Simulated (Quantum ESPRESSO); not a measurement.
# LaZn (Pm-3m) in Quantum ESPRESSO: equation of state

Aim: energy against volume of LaZn in PBE, for its equilibrium volume and stiffness.

Everything below comes from runs of Quantum ESPRESSO 7.5. Logs are shortened: lines on timing, memory, paths and dates and some standing lists are left out, and cuts for length are marked.

## (1) The structure

It takes space group Pm-3m (No. 221, cubic). Conventional cell: a = 3.750 Å, b = 3.750 Å, c = 3.750 Å, α = 90.00°, β = 90.00°, γ = 90.00°. La (site symmetry m-3m) has 8 Zn at 3.25 Å as nearest neighbours. Around Zn (site symmetry m-3m) lie 8 La at 3.25 Å.

## (2) Single point, PBE, 24.79 Å³/atom

Input file pw.in:

```
&CONTROL
  calculation = 'scf'
  prefix = 'pwscf'
  outdir = './tmp'
  pseudo_dir = './pseudo'
  tprnfor = .true.
  tstress = .true.
  disk_io = 'nowf'
/
&SYSTEM
  ibrav = 0
  nat = 2
  ntyp = 2
  ecutwfc = 55
  ecutrho = 440
  nbnd = 23
  occupations = 'smearing'
  smearing = 'fd'
  degauss = 0.00367493
/
&ELECTRONS
  conv_thr = 4d-10
  electron_maxstep = 120
  mixing_beta = 0.5
/
ATOMIC_SPECIES
La   138.9055 La.paw.z_11.atompaw.wentzcovitch.v1.2.upf
Zn    65.3800 Zn_pbe_v1.uspp.F.UPF
CELL_PARAMETERS angstrom
   3.6734479077    0.0000000000    0.0000000000
   0.0000000000    3.6734479077    0.0000000000
   0.0000000000    0.0000000000    3.6734479077
ATOMIC_POSITIONS crystal
La     0.5000000000    0.5000000000    0.5000000000
Zn     0.0000000000    0.0000000000    0.0000000000
K_POINTS automatic
7 7 7 0 0 0
```

Potentials or basis: SSSP 1.3 efficiency PBE.

The run is started by

```bash
$ OMP_NUM_THREADS=1 pw.x -in pw.in > pw.out
```

pw.out:

```text
This program is part of the open-source Quantum ESPRESSO suite
     for quantum simulation of materials; please cite
         "P. Giannozzi et al., J. Phys.:Condens. Matter 21 395502 (2009);
         "P. Giannozzi et al., J. Phys.:Condens. Matter 29 465901 (2017);
         "P. Giannozzi et al., J. Chem. Phys. 152 154105 (2020);
     in publications or presentations arising from this work. More details at

     file La.paw.z_11.atompaw.wentzcovitch.v1.2.upf: wavefunction(s)  6S 0P 5D 0D 4F 0F renormalized
     Message from routine setup:
     using ibrav=0 with symmetry is DISCOURAGED, use correct ibrav instead

     G-vector sticks info
     --------------------
     sticks:   dense  smooth     PW     G-vecs:    dense   smooth      PW
     Sum        1685     845    241                52179    18349    2945

     Using Slab Decomposition

     bravais-lattice index     =            0
     lattice parameter (alat)  =       6.9418  a.u.
     unit-cell volume          =     334.5170 (a.u.)^3
     number of atoms/cell      =            2
     number of atomic types    =            2
     number of electrons       =        31.00
     number of Kohn-Sham states=           23
     kinetic-energy cutoff     =      55.0000  Ry
     charge density cutoff     =     440.0000  Ry
     scf convergence threshold =      4.0E-10
     mixing beta               =       0.5000
     number of iterations used =            8  plain     mixing
     Exchange-correlation= SLA  PW   PBE  PBE
                           (   1   4   3   4   0   0   0)

     celldm(1)=   6.941810  celldm(2)=   0.000000  celldm(3)=   0.000000
     celldm(4)=   0.000000  celldm(5)=   0.000000  celldm(6)=   0.000000

     crystal axes: (cart. coord. in units of alat)
               a(1) = (   1.000000   0.000000   0.000000 )
               a(2) = (   0.000000   1.000000   0.000000 )
               a(3) = (   0.000000   0.000000   1.000000 )

     reciprocal axes: (cart. coord. in units 2 pi/alat)
               b(1) = (  1.000000  0.000000  0.000000 )
               b(2) = (  0.000000  1.000000  0.000000 )
               b(3) = (  0.000000  0.000000  1.000000 )

     PseudoPot. # 1 for La read from file:
     La.paw.z_11.atompaw.wentzcovitch.v1.2.upf
     Pseudo is Projector augmented-wave + core cor, Zval = 11.0
     Generated using ATOMPAW code
     Shape of augmentation charge: BESSEL
     Using radial grid of 1101 points,  8 beta functions with:
                l(1) =   0
                l(2) =   0
                l(3) =   1
                l(4) =   1
                l(5) =   2
                l(6) =   2
                l(7) =   3
                l(8) =   3
     Q(r) pseudized with 0 coefficients

     PseudoPot. # 2 for Zn read from file:
     Zn_pbe_v1.uspp.F.UPF
     Pseudo is Ultrasoft, Zval = 20.0
     Generated by new atomic code, or converted to UPF format
     Using radial grid of  943 points,  6 beta functions with:
                l(1) =   0
                l(2) =   0
                l(3) =   1
                l(4) =   1
                l(5) =   2
                l(6) =   2
     Q(r) pseudized with  8 coefficients,  rinner =    1.100   1.100   1.100
                                                       1.100   1.100

     atomic species   valence    mass     pseudopotential
     La               11.00   138.90550     La( 1.00)
     Zn               20.00    65.38000     Zn( 1.00)

     48 Sym. Ops., with inversion, found

   Cartesian axes

     site n.     atom                  positions (alat units)
         1        La     tau(   1) = (   0.5000000   0.5000000   0.5000000  )
         2        Zn     tau(   2) = (   0.0000000   0.0000000   0.0000000  )

     number of k points=    20  Fermi-Dirac smearing, width (Ry)=  0.0037
                       cart. coord. in units 2pi/alat
        k(    1) = (   0.0000000   0.0000000   0.0000000), wk =   0.0058309
        k(    2) = (   0.0000000   0.0000000   0.1428571), wk =   0.0349854
        k(    3) = (   0.0000000   0.0000000   0.2857143), wk =   0.0349854
        k(    4) = (   0.0000000   0.0000000   0.4285714), wk =   0.0349854
        k(    5) = (   0.0000000   0.1428571   0.1428571), wk =   0.0699708
        k(    6) = (   0.0000000   0.1428571   0.2857143), wk =   0.1399417
[... 12 lines left out ...]
        k(   19) = (   0.2857143   0.4285714   0.4285714), wk =   0.1399417
        k(   20) = (   0.4285714   0.4285714   0.4285714), wk =   0.0466472

     Dense  grid:    52179 G-vectors     FFT dimensions: (  48,  48,  48)

     Smooth grid:    18349 G-vectors     FFT dimensions: (  36,  36,  36)

     Initial potential from superposition of free atoms

     starting charge      30.9913, renormalised to      31.0000

     negative rho (up, down):  3.254E-05 0.000E+00
     Starting wfcs are   45 randomized atomic wfcs

     Self-consistent Calculation

     iteration #  1     ecut=    55.00 Ry     beta= 0.50
     Davidson diagonalization with overlap
     ethr =  1.00E-02,  avg # of iterations =  1.6

     Threshold (ethr) on eigenvalues was too large:
     Diagonalizing with lowered threshold

     Davidson diagonalization with overlap
     ethr =  3.29E-04,  avg # of iterations =  2.4

     negative rho (up, down):  2.810E-05 0.000E+00

     total energy              =    -919.77542847 Ry
     estimated scf accuracy    <       0.10377701 Ry

     iteration #  2     ecut=    55.00 Ry     beta= 0.50
     Davidson diagonalization with overlap
     ethr =  3.35E-04,  avg # of iterations =  4.0
[... 69 lines left out ...]
     iteration # 10     ecut=    55.00 Ry     beta= 0.50
     Davidson diagonalization with overlap
     ethr =  1.26E-10,  avg # of iterations =  4.1

     negative rho (up, down):  6.883E-05 0.000E+00

     End of self-consistent calculation

          k = 0.0000 0.0000 0.0000 (  2325 PWs)   bands (ev):

  -113.5992 -67.7450 -67.7450 -67.7450 -20.2914  -3.6086  -3.6086  -3.6086
     5.3526   5.3526   5.5294   5.5294   5.5294   6.2620  11.9676  11.9676
    14.3367  14.3367  14.3367  14.4985  14.4985  14.4985  14.7902

          k = 0.0000 0.0000 0.1429 (  2309 PWs)   bands (ev):

  -113.5992 -67.7451 -67.7450 -67.7450 -20.2750  -3.8174  -3.5916  -3.5916
     5.3638   5.3960   5.5306   5.5306   5.5320   6.6136  12.0452  12.1374
    14.1380  14.2867  14.2868  14.4529  14.5122  14.5122  14.7784
[... 103 lines left out ...]
          k = 0.4286 0.4286 0.4286 (  2320 PWs)   bands (ev):

  -113.5992 -67.7452 -67.7452 -67.7452 -20.0514  -4.2589  -4.2522  -4.2522
     5.5074   5.5339   5.5339   5.6384   5.6384   9.4677  10.3554  10.3554
    11.9679  14.5178  14.5178  14.5329  14.8153  14.8374  14.8374

     the Fermi energy is    12.3878 ev

!    total energy              =    -919.82745062 Ry
     estimated scf accuracy    <          2.0E-10 Ry
     smearing contrib. (-TS)   =      -0.00116651 Ry
     internal energy E=F+TS    =    -919.82628411 Ry

     The total energy is F=E-TS. E is the sum of the following terms:
     one-electron contribution =    -440.52770976 Ry
     hartree contribution      =     233.44966918 Ry
     xc contribution           =     -55.36473942 Ry
     ewald contribution        =    -263.77611709 Ry
     one-center paw contrib.   =    -393.60738703 Ry

     convergence has been achieved in  10 iterations

     negative rho (up, down):  6.883E-05 0.000E+00

     Forces acting on atoms (cartesian axes, Ry/au):

     atom    1 type  1   force =     0.00000000    0.00000000    0.00000000
     atom    2 type  2   force =     0.00000000    0.00000000    0.00000000

     Total force =     0.000000     Total SCF correction =     0.000000

     Computing stress (Cartesian axis) and pressure

     negative rho (up, down):  6.883E-05 0.000E+00
          total   stress  (Ry/bohr**3)                   (kbar)     P=       42.81
   0.00029100   0.00000000   0.00000000           42.81        0.00        0.00
   0.00000000   0.00029100   0.00000000            0.00       42.81        0.00
   0.00000000   0.00000000   0.00029100            0.00        0.00       42.81

=------------------------------------------------------------------------------=
   JOB DONE.
=------------------------------------------------------------------------------=
```

It took 42 s on 1 thread of Arm Neoverse V2, shared host; peak memory 0.54 GiB.

What came out:

```yaml
Free_energy: -12514.8900 eV
Pressure: 4.3 GPa
Band_gap_on_the_k_mesh: none (metal or under the smearing width)
```

## (3) Single point, PBE, 25.31 Å³/atom

Edit pw.in of step 2 so:

```diff
@@ -29,5 +29,5 @@
 CELL_PARAMETERS angstrom
-   3.6734479077    0.0000000000    0.0000000000
-   0.0000000000    3.6734479077    0.0000000000
-   0.0000000000    0.0000000000    3.6734479077
+   3.6993181115    0.0000000000    0.0000000000
+   0.0000000000    3.6993181115    0.0000000000
+   0.0000000000    0.0000000000    3.6993181115
 ATOMIC_POSITIONS crystal
```

Potentials or basis: SSSP 1.3 efficiency PBE.

The run is started by

```bash
$ OMP_NUM_THREADS=1 pw.x -in pw.in > pw.out
```

Wall time 42 s (1 thread of Arm Neoverse V2, shared host); peak memory 0.55 GiB.

Results (log left out):

```
Free energy            : -12514.9143 eV
Pressure               : 3.0 GPa
Band gap on the k mesh : none (metal or under the smearing width)
```

## (4) Single point, PBE, 25.84 Å³/atom

Edit pw.in of step 3 so:

```diff
@@ -29,5 +29,5 @@
 CELL_PARAMETERS angstrom
-   3.6993181115    0.0000000000    0.0000000000
-   0.0000000000    3.6993181115    0.0000000000
-   0.0000000000    0.0000000000    3.6993181115
+   3.7248314564    0.0000000000    0.0000000000
+   0.0000000000    3.7248314564    0.0000000000
+   0.0000000000    0.0000000000    3.7248314564
 ATOMIC_POSITIONS crystal
```

The run is started by

```bash
$ OMP_NUM_THREADS=1 pw.x -in pw.in > pw.out
```

Run time: 50 s. Hardware: 1 thread of Arm Neoverse V2, shared host; peak memory 0.56 GiB.

Results (log left out):

```
Free energy            : -12514.9305 eV
Pressure               : 1.8 GPa
Band gap on the k mesh : none (metal or under the smearing width)
```

## (5) Single point, PBE, 26.37 Å³/atom

Edit pw.in of step 4 so:

```diff
@@ -29,5 +29,5 @@
 CELL_PARAMETERS angstrom
-   3.7248314564    0.0000000000    0.0000000000
-   0.0000000000    3.7248314564    0.0000000000
-   0.0000000000    0.0000000000    3.7248314564
+   3.7500000000    0.0000000000    0.0000000000
+   0.0000000000    3.7500000000    0.0000000000
+   0.0000000000    0.0000000000    3.7500000000
 ATOMIC_POSITIONS crystal
```

The run is started by

```bash
$ OMP_NUM_THREADS=1 pw.x -in pw.in > pw.out
```

Run time: 48 s. Hardware: 1 thread of Arm Neoverse V2, shared host; peak memory 0.57 GiB.

The run converged. Its results:

* Free energy: -12514.9393 eV
* Pressure: 0.8 GPa
* Band gap on the k mesh: none (metal or under the smearing width)

## (6) Single point, PBE, 26.89 Å³/atom

Edit pw.in of step 5 so:

```diff
@@ -29,5 +29,5 @@
 CELL_PARAMETERS angstrom
-   3.7500000000    0.0000000000    0.0000000000
-   0.0000000000    3.7500000000    0.0000000000
-   0.0000000000    0.0000000000    3.7500000000
+   3.7748351609    0.0000000000    0.0000000000
+   0.0000000000    3.7748351609    0.0000000000
+   0.0000000000    0.0000000000    3.7748351609
 ATOMIC_POSITIONS crystal
```

Potentials or basis: SSSP 1.3 efficiency PBE.

The run is started by

```bash
$ OMP_NUM_THREADS=1 pw.x -in pw.in > pw.out
```

It took 48 s on 1 thread of Arm Neoverse V2, shared host; peak memory 0.59 GiB.

Results (log left out):

```yaml
Free_energy: -12514.9414 eV
Pressure: -0.2 GPa
Band_gap_on_the_k_mesh: none (metal or under the smearing width)
```

## (7) Single point, PBE, 27.42 Å³/atom

Edit pw.in of step 6 so:

```diff
@@ -29,5 +29,5 @@
 CELL_PARAMETERS angstrom
-   3.7748351609    0.0000000000    0.0000000000
-   0.0000000000    3.7748351609    0.0000000000
-   0.0000000000    0.0000000000    3.7748351609
+   3.7993477643    0.0000000000    0.0000000000
+   0.0000000000    3.7993477643    0.0000000000
+   0.0000000000    0.0000000000    3.7993477643
 ATOMIC_POSITIONS crystal
```

The run is started by

```bash
$ OMP_NUM_THREADS=1 pw.x -in pw.in > pw.out
```

It took 49 s on 1 thread of Arm Neoverse V2, shared host; peak memory 0.59 GiB.

It converged, with:

| Quantity | Value |
| --- | --- |
| Free energy | -12514.9375 eV |
| Pressure | -1.1 GPa |
| Band gap on the k mesh | none (metal or under the smearing width) |

## (8) Single point, PBE, 27.95 Å³/atom

Edit pw.in of step 7 so:

```diff
@@ -29,5 +29,5 @@
 CELL_PARAMETERS angstrom
-   3.7993477643    0.0000000000    0.0000000000
-   0.0000000000    3.7993477643    0.0000000000
-   0.0000000000    0.0000000000    3.7993477643
+   3.8235480841    0.0000000000    0.0000000000
+   0.0000000000    3.8235480841    0.0000000000
+   0.0000000000    0.0000000000    3.8235480841
 ATOMIC_POSITIONS crystal
```

The run is started by

```bash
$ OMP_NUM_THREADS=1 pw.x -in pw.in > pw.out
```

Wall time 54 s (1 thread of Arm Neoverse V2, shared host); peak memory 0.6 GiB.

It converged, with:

| Quantity | Value |
| --- | --- |
| Free energy | -12514.9282 eV |
| Pressure | -1.9 GPa |
| Band gap on the k mesh | none (metal or under the smearing width) |

## (9) Equation of state, PBE

Potentials or basis: SSSP 1.3 efficiency PBE.

No new run: the results of the series are fitted here.

Results:

```
Equilibrium volume                      : 26.81 Å³/atom
Bulk modulus                            : 47 GPa
Pressure derivative of the bulk modulus : 4.0
```

Energy against volume, from the lowest point:
| volume (Å³/atom) | energy (meV/atom) |
| --- | --- |
| 24.785 | 25.70 |
| 25.313 | 13.56 |
| 25.840 | 5.48 |
| 26.367 | 1.07 |
| 26.895 | 0.00 |
| 27.422 | 1.94 |
| 27.949 | 6.61 |

Spin-orbit coupling is left out, which matters for the levels of La. PBE usually gives volumes a little too large and moduli too small.
